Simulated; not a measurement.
**ScRu: frozen-core PAW against all-electron methods**

```
Sc Ru
1.0
     3.19853    0.00000    0.00000
     0.00000    3.19853    0.00000
     0.00000    0.00000    3.19853
Sc Ru
1 1
Cartesian
  1.5993 1.5993 1.5993
  0.0000 0.0000 0.0000
```

Atoms are numbered in the order listed.

The cell is the one relaxed in the Materials Project (mp-30867), not relaxed further here; entries there can be hypothetical.

Spin polarisation is left out, and whether a magnetic state lies lower isn't shown here.

All numbers are computed: DFT, LDA, PAW with the program's default frozen-core files, scalar-relativistic; DFT, LDA, all-electron LAPW, scalar-relativistic.

For PAW: a Γ-centred 10×10×10 k mesh, Fermi–Dirac smearing of 0.08 eV, cutoff 420 eV, no spin polarisation; the PAW files were made with PBE, and the program remakes their frozen cores for this functional. LAPW targets a basis error of 0.5 meV/atom. The runs share mesh, smearing and spin set-up. Plane-wave (PAW) pressures include the program's estimate of the Pulay term.

Stress and pressure are positive in compression.

Levels count from the Fermi level.

PAW results:

| quantity | PAW |
| --- | --- |
| pressure (GPa) | -8.93 |
| highest filled level at Γ (eV) | -0.338 |
| lowest empty level at Γ (eV) | 3.127 |
| highest filled level at R (eV) | -2.042 |
| lowest empty level at R (eV) | 0.050 |
| highest filled level at X (eV) | -0.681 |
| lowest empty level at X (eV) | 0.281 |

Problem. What does LAPW (all electrons) give for the same quantities?

Solution. 
```
                      quantity    LAPW
                pressure (GPa)   -8.91
highest filled level at Γ (eV)  -0.338
  lowest empty level at Γ (eV)   3.129
highest filled level at R (eV)  -2.042
  lowest empty level at R (eV)   0.048
highest filled level at X (eV)  -0.682
  lowest empty level at X (eV)   0.281
```

Cost: of two timed runs behind this (inputs of 2 atoms), the shorter took 11 s of wall time and the longer 20 s, on one thread (processor not recorded). The program was a development build.
